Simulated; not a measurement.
GdBi, 2 atoms in the cell. It takes space group Fm-3m (No. 225, cubic). The conventional cell has a = 6.388 Å, b = 6.388 Å, c = 6.388 Å, α = 90.00°, β = 90.00°, γ = 90.00°. Bi (site symmetry m-3m) has 6 Gd at 3.19 Å as nearest neighbours. Gd (site symmetry m-3m) is surrounded by 6 Bi at 3.19 Å. The cell is a database's computed one.

- Program: an electronic-structure code
- Task: density of states
- Functional: PBEsol
- Potentials or basis: all-electron LAPW, scalar-relativistic
- Cutoff: 200 eV (chosen from the basis error)
- Basis error allowed: 0.001 eV/atom
- k mesh: 7 × 7 × 7
- Occupations: fermi-dirac, width 0.05 eV
- Spin: collinear spin, ferromagnetic start
- Starting moments: [0.0, 7.0] μB
- Hubbard terms: Gd f U = 2 eV

Potentials or basis: all-electron LAPW, scalar-relativistic.

Run with:

```bash
$ dft run input.yaml --threads 2 --pin off --max-ram 6144MiB --backend cpu --events-out ev --progress --plain --runs-dir out
```

Hardware: 2 threads of Arm Neoverse V2 (shared host).

Question: Estimate the wall time of this run.

Answer: Run time: 14 s on 2 threads of Arm Neoverse V2 (shared host), peak memory 0.49 GiB. Counts: scf iterations 11, plane waves 411, k points 20, bands 47.
